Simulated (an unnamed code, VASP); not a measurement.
This is a calculation of Sr3SnO for the unnamed code.

The input input.yaml:

```yaml
crystal:
  lattice:
    - [5.0508023282, 0.0, 0.0]
    - [0.0, 5.0508023282, 0.0]
    - [0.0, 0.0, 5.0508023282]
  atoms:
    - { symbol: Sn, position: [0.0, 0.0, 0.0] }
    - { symbol: Sr, position: [0.5, 0.5, 0.0] }
    - { symbol: Sr, position: [0.5, 0.0, 0.5] }
    - { symbol: Sr, position: [0.0, 0.5, 0.5] }
    - { symbol: O, position: [0.5, 0.5, 0.5] }
hamiltonian:
  xc: blyp
  pseudopotentials: { kind: paw }
kpoints:
  mp_grid: { grid: [5, 5, 5] }
scf:
  occupations: { method: fermi_dirac, width: 0.05 }
output:
  forces: true
  stress: true
  eigenvalues: true
```

Potentials or basis: unnamed-code PAW.

The run is started by

```console
$ dft run input.yaml --threads 2 --pin off --max-ram 5120MiB --backend cpu --events-out ev --progress --plain --runs-dir out
```

**Question.** Translate it to VASP 6.6.1. Potentials there: VASP PAW PBE potentials, release 64 (Sn_d, Sr_sv, O).

**Answer.** As run (the cutoff follows the program's own potentials):

INCAR

```
SYSTEM = Sr3SnO
PREC = Accurate
ENCUT = 520
EDIFF = 1E-7
ISMEAR = -1
SIGMA = 0.05
LREAL = .False.
LASPH = .True.
NELM = 100
ALGO = Normal
ISIF = 2
LWAVE = .False.
LCHARG = .False.
GGA = B5
ALDAX = 1.0
AGGAX = 1.0
AGGAC = 1.0
ALDAC = 0.0
NBANDS = 33
```

The input KPOINTS:

```
regular mesh
0
Gamma
  5 5 5
  0 0 0
```

File POSCAR:

```
Sr3SnO
1.0
    5.0508023282      0.0000000000      0.0000000000
    0.0000000000      5.0508023282      0.0000000000
    0.0000000000      0.0000000000      5.0508023282
Sn Sr O
1 3 1
Direct
    0.0000000000      0.0000000000      0.0000000000
    0.5000000000      0.5000000000      0.0000000000
    0.5000000000      0.0000000000      0.5000000000
    0.0000000000      0.5000000000      0.5000000000
    0.5000000000      0.5000000000      0.5000000000
```

Potentials or basis: VASP PAW PBE potentials, release 64 (Sn_d, Sr_sv, O).

Command:

```sh
$ cat potpaw_PBE.64/Sn_d/POTCAR potpaw_PBE.64/Sr_sv/POTCAR potpaw_PBE.64/O/POTCAR > POTCAR
$ mpirun -np 1 vasp_std > vasp.out
```

Both were run:

|  | VASP | unnamed code | unnamed code less VASP |
| --- | --- | --- | --- |
| gap on the k mesh at the Fermi level (eV) | none | none | - |
| pressure (GPa) | 5.9 | 5.6 | -0.27 |

A gap of «none» marks a metal or a gap that the smearing closes. With one functional, cell and mesh, what is left measures potentials, basis and numerics.

Caveats: the PAW data sets were made with another functional, which shifts forces and pressure a little (VASP); the PAW data sets come from PBE, with cores solved anew for the run's functional, which leaves a small shift of forces and pressure (unnamed code).

How long it took:

- unnamed code: 1.6 s of wall time on 2 threads of an Arm Neoverse V1, started by `dft run input.yaml --threads 2 --pin off --max-ram 5120MiB --backend cpu --events-out ev --progress --plain --runs-dir out`.

Each run was timed once on a shared host, so it is rough. A time includes anything else that the run computed. The unnamed code was a development build.
